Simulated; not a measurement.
# MnPt (P4/mmm): settings compared, part 2 of 2

The steps go on from the part before.

## (3) Relaxation of cell and atoms, PBEsol+D3(BJ), collinear spin, ferromagnetic start

input.yaml

```yaml
crystal:
  lattice:
    - [2.83, 0.0, 0.0]
    - [0.0, 2.83, 0.0]
    - [0.0, 0.0, 3.66]
  atoms:
    - { symbol: Pt, position: [0.5, 0.5, 0.5] }
    - { symbol: Mn, position: [0.0, 0.0, 0.0], spin: 4.0 }
kpoints:
  mp_grid: { grid: [9, 9, 7] }
scf:
  occupations: { method: fermi_dirac, width: 0.05 }
hamiltonian:
  xc: pbesol
  dispersion: d3bj
  pseudopotentials: { kind: all_electron, lapw: { basis_error: 0.001 } }
magnetization:
  spin_polarized: true
output:
  forces: true
  stress: true
relax:
  f_tol: 0.02
  max_steps: 60
  cell: {}
```

Potentials or basis: all-electron LAPW, scalar-relativistic.

On the command line:

```sh
dft run input.yaml --threads 2 --pin off --max-ram 6144MiB --backend cpu --events-out ev --progress --plain --runs-dir out
```

Wall time 4.5 min (2 threads of Arm Neoverse V1, shared host); peak memory 0.61 GiB.

The run converged. Its results:

```
Free energy                            : -532317.6714 eV
Relaxed volume                         : 14.01 Å³/atom
Relaxed cell                           : a = 2.862 Å, b = 2.862 Å, c = 3.420 Å, α = 90.00°, β = 90.00°, γ = 90.00°
Space group after relaxing (to 0.05 Å) : P4/mmm (No. 123)
Energy gained by relaxing              : 30.4 meV/atom
Ionic steps                            : 12
Pressure after relaxing                : 0.0 GPa
Net moment                             : 4.25 μB per cell
Absolute moment                        : 4.30 μB per cell
Site moments                           : Pt +0.45; Mn +3.71 μB
```

The path:
```csv
step,energy change (eV),largest force (eV/Å),volume (Å³)
1,0.0000,0.0000,29.31
2,-0.0403,0.0000,26.92
3,-0.0546,0.0000,27.80
4,-0.0549,0.0000,27.74
5,-0.0551,0.0000,27.74
6,-0.0552,0.0000,27.90
7,-0.0559,0.0000,27.80
8,-0.0589,0.0000,28.21
9,-0.0607,0.0000,28.01
10,-0.0608,0.0000,28.02
11,-0.0608,0.0000,28.01
12,-0.0608,0.0000,28.01
```

Final structure:
```cif
data_structure
_symmetry_space_group_name_H-M 'P 1'
_symmetry_Int_Tables_number 1
_cell_length_a 2.8620
_cell_length_b 2.8620
_cell_length_c 3.4196
_cell_angle_alpha 90.000
_cell_angle_beta 90.000
_cell_angle_gamma 90.000
_cell_volume 28.01
loop_
_atom_site_label
_atom_site_type_symbol
_atom_site_fract_x
_atom_site_fract_y
_atom_site_fract_z
_atom_site_occupancy
Pt1 Pt 0.50000 0.50000 0.50000 1
Mn1 Mn 0.00000 0.00000 0.00000 1
```

## (4) Relaxation of cell and atoms, revPBE, collinear spin, ferromagnetic start

Changes to input.yaml since step 3:

```diff
@@ -13,4 +13,3 @@
 hamiltonian:
-  xc: pbesol
-  dispersion: d3bj
+  xc: revpbe
   pseudopotentials: { kind: all_electron, lapw: { basis_error: 0.001 } }
@@ -22,3 +21,3 @@
 relax:
-  f_tol: 0.02
+  f_tol: 0.005
   max_steps: 60
```

Potentials or basis: all-electron LAPW, scalar-relativistic.

On the command line:

```sh
dft run input.yaml --threads 2 --pin off --max-ram 6144MiB --backend cpu --events-out ev --progress --plain --runs-dir out
```

Standard output:

```text
Warning: RAYON_NUM_THREADS=2 ignored (pool sized by the plan → 2); use --threads N
The last accepted step is kept in <dir> (removed where the run ends without a failure and the disk answers)
LAPW: plane waves up to 8.655 Å⁻¹, error target 1.0e-3 eV per atom; small_component_spin mean_spin; Mn in spheres of 1.275 Å, 15 of its electrons in bands, Dirac shells []; Pt in spheres of 1.355 Å, 42 of its electrons in bands, Dirac shells [] (how accurate: hamiltonian.pseudopotentials.lapw.basis_error, Limitations)
Engine: dft, aarch64-unknown-linux-gnu
Pseudopotentials: kind: all_electron
Pseudopotential: Pt, LAPW, valence charge 42, lapw/all_electron/scalar/gaussian/Pt, Koelling and Harmon's equation, gaussian nucleus
Pseudopotential: Mn, LAPW, valence charge 15, lapw/all_electron/scalar/gaussian/Mn, Koelling and Harmon's equation, gaussian nucleus
Functional definition: revPBE
  parameter kappa = 1.245
  parameter beta = 0.06672455060314922
  exchange = pbe_x(kappa = kappa, mu = beta*pi^2/3)
  correlation = pbe_c(beta = beta)
Crystal: 2 atoms, lattice volume = 29.313 Å³
Basis set: ecut = 285.39532372186426 eV, 311 PW (Γ), exchange–correlation at level 2
Bands: 37, of which v1, the nominal top of the filled ones, is band 29 counted from 1 (28 counted from 0)
Symmetry: 16 space group operations
Space group: P4/mmm (ITA 123), of the structure as read, at distance tolerance 3.1e-5 Å
Magnetic group: BNS 123.339 (UNI 999), of the structure as read, at distance tolerance 3.1e-5 Å
k-points: 60 of 567
Non-local potential: Pt, projectors of the file, none
Non-local potential: Mn, projectors of the file, none
Initial density: superposition of atomic densities (chi_scale 0.1, normalization cell)
Starting moments: Σ|m| = 4 μB on 1 of 2 sites
Initial wavefunctions: plane waves of lowest kinetic energy (no species holds an atomic orbital)
Functional: x = revpbe(κ = 1.245, μ = 0.2195149727645171), c = pbe(β = 0.06672455060314922)
iter 1 solved again at ethr=4.17e-3 eV; its pass at ethr=1.00e-1 eV (dr2=2.37e0 eV) is discarded
SCF iter   1: F=—  HF=-532500.262169 eV  |F-HF|=—  |Δ(HF+E_count)|=         —  Δρ=4.23e-2 (↑2.58e-2 ↓4.23e-2)  dr2=2.37e0  dr2_m=2.84e-2  M=3.700 μB ∫|m|=3.762 μB  β_m=0.30  ethr=4.17e-3  ⟨swp⟩=2.0  Hψ=28322  notcnv=0
Mixer restart at iter 1: flushing history
preconditioner: auto → Kerker (q_TF=auto, 3.048 Å⁻¹)  [metal: Δε(μ)=0.016 eV  Ē_g=10.983 eV  σ=0.050 eV  W_gap=0.08  n_scr=14 (ndim 8)  ℏωp=28.3 eV  f_vac=0.000  D(μ)=2.84/eV (n_scr^D=36)]
spin=Collinear: Kerker preconditioning applied to the charge; magnetization (m = ρ↑ − ρ↓) channel mixes plain (no charge-response kernel on spin).
iter 2 solved again at ethr=5.64e-5 eV; its pass at ethr=4.17e-3 eV (dr2=3.22e-2 eV) is discarded
SCF iter   2: F=—  HF=-532499.290060 eV  |F-HF|=—  |Δ(HF+E_count)|=   9.72e-1  Δρ=1.04e-2 (↑6.09e-3 ↓1.04e-2)  dr2=3.22e-2  dr2_m=8.58e-3  M=4.036 μB ∫|m|=4.086 μB  β_m=0.28  ethr=5.64e-5  ⟨swp⟩=2.0  Hψ=22233  notcnv=0
[... 94 lines left out ...]
SCF 6 converged in 3 iterations: F = -532499.384504 eV  dr2 = 1.27e-11
relax step   6: F+E_penalty+E_count = -532499.38450401 eV  Δ(F+E_penalty+E_count) = -6.994e-5 eV  max|allowed force component| = 3.451e-31 eV/Å  Δτ_max = 0.0000 Å  P = +0.012 GPa  Ω = 30.887 Å³  stress off target by 2.34e-2 GPa  SCF on the basis re-selected at this cell (its energy is not comparable with the rows above)  (3 SCF iters)
basis re-selected at this cell: Δ(F+E_penalty+E_count) = -6.994e-5 eV, ΔP = -0.000 GPa vs the last step (what re-selecting the basis moved, after the strain that the cell walked since its last selection, with what the two solves' SCF thresholds leave and, on support functions, any second-order correction that the steps lacked; it is no measure of the basis error at this ecutwfc). The dense FFT grid was sized anew with the basis: this SCF ran on 18×18×20 points, the steps before it on 16×16×24, so part of this shift can come from that change (see relax.cell in the input reference). This SCF's stress stands 2.34e-2 GPa from its target on what of the cell is left free (relax.cell.stress_tol is 5.00e-2 GPa) and its largest allowed force component is 3.45e-31 eV/Å (relax.f_tol is 5.00e-3 eV/Å): within both
SCF converged after 3 iterations
Magnetization: 4.4605 μB (30.7303 up, 26.2697 down)
Absolute magnetization: 4.5392 μB (∫|ρ↑−ρ↓|)
Spin contamination: 0.0828 ħ² per cell (⟨S²⟩ above its minimum at these occupations)
Per-site moments (μB) at R_I (Å): [(0.41624089311041956, 1.3789160576544517), (3.9853133206577596, 1.2977186663142097)]
Free energy (F): -532499.384504 eV
Harris-Foulkes:  -532499.384504 eV  (|F-HF|=4.66e-10)
Internal energy: -532499.379246 eV  (E = F + TS)
E sigma→0 (E₀):  -532499.381875 eV
Entropy (-TS):   -0.005258 eV (-2.629 meV/atom)
Fermi energy:    21.149422 eV
--- Per-component energies (eV) ---
  E_band       = -3770.258002
  E_kinetic    = 600839.844497
  E_xc         = -11132.643717
  E_electrostatic = -1122206.580026  (all electrons and nuclei)
  E_smearing   = -0.005258  (= −TS)
  E_closure    = 0.000000  (closes the sum)
  E_atoms      = -532483.982475  (free atoms, spherical and without spin; not in F)
  Σ components = -532499.384504   (vs F -532499.384504, Δ=0.00e0)
  Basis errors (estimates in eV, not in F): energy 2.8e-4 per atom: plane waves 2.2e-4 (1.2e-4 summed), levels above the bands 1.5e-84, relativity 5.7e-8, radial functions 5.6e-5, core shells 1.2e-7; eigenvalues (radial functions only) 2.1e-6; not estimated: angular momenta, meshes, grids; target (lapw.basis_error) 1.0e-3; muffin-tin radii Mn 1.298 Å, Pt 1.379 Å
--- Forces (eV/Å), atoms counted from 1 ---
  atom   1  Pt     0.00000000     0.00000000     0.00000000
  atom   2  Mn    -0.00000000     0.00000000     0.00000000
  max |Σ_I F_I| component: 1.97e-31 eV/Å
--- Stress (GPa, compression-positive) ---
        0.005554       0.000000       0.000000
        0.000000       0.005554       0.000000
        0.000000       0.000000       0.023398
  P = ⅓ Tr σ = 0.0115 GPa (0.115 kbar)
--- Relaxed structure (5 steps of the walk, 5 accepted, 1 SCFs on fresh bases) ---
  F+E_penalty+E_count = -532499.38450401 eV   max|allowed force component| = 3.451e-31 eV/Å   (the final SCF, on the basis selected at the relaxed cell)
  cell:  # Å, volume = 30.8872 Å³
    - [2.97866711464486, -3.093477662259967e-34, 0.0]
    - [-7.512731465488491e-34, 2.97866711464486, 0.0]
    - [0.0, 0.0, 3.481242672066926]
  atoms:
    - { symbol: Pt, position: [0.5, 0.5, 0.5] }
    - { symbol: Mn, position: [-1.3611643065882105e-34, -1.2760136557335925e-34, 0.0] }
```

Wall time 2.4 min (2 threads of Arm Neoverse V1, shared host); peak memory 0.61 GiB.

What came out:

| Item | Value |
| --- | --- |
| Free energy | -532499.3845 eV |
| Relaxed volume | 15.44 Å³/atom |
| Relaxed cell | a = 2.979 Å, b = 2.979 Å, c = 3.481 Å, α = 90.00°, β = 90.00°, γ = 90.00° |
| Space group after relaxing (to 0.05 Å) | P4/mmm (No. 123) |
| Energy gained by relaxing | 41.8 meV/atom |
| Ionic steps | 6 |
| Pressure after relaxing | 0.0 GPa |
| Net moment | 4.46 μB per cell |
| Absolute moment | 4.54 μB per cell |
| Site moments | Pt +0.42; Mn +3.99 μB |

The path:
```csv
step,energy change (eV),largest force (eV/Å),volume (Å³)
1,0.0000,0.0000,29.31
2,-0.0615,0.0000,31.55
3,-0.0801,0.0000,31.15
4,-0.0832,0.0000,30.85
5,-0.0835,0.0000,30.89
6,-0.0836,0.0000,30.89
```

Final structure:
```
Pt Mn
1.0
     2.97867    0.00000    0.00000
     0.00000    2.97867    0.00000
     0.00000    0.00000    3.48124
Pt Mn
1 1
Direct
  0.50000 0.50000 0.50000
  0.00000 0.00000 0.00000
```

## (5) Summary

```tsv
task	level	cell	cutoff (eV)	smearing	pressure (GPa)	moment (μB)	relaxed volume (Å³/atom)
single point	PBE	as given	266	gaussian 0.05 eV	4.4	4.16	-
relaxation of cell and atoms	PBEsol+D3(BJ)	relaxed	-	fermi-dirac 0.05 eV	0.0	4.25	14.01
relaxation of cell and atoms	revPBE	relaxed	-	fermi-dirac 0.05 eV	0.0	4.46	15.44
```

Alike in all rows: potentials or basis all-electron LAPW, scalar-relativistic; spin collinear, ferromagnetic start; k mesh 9 × 9 × 7; basis error allowed 0.001 eV/atom.

Compare energies only between runs with the same functional and basis.
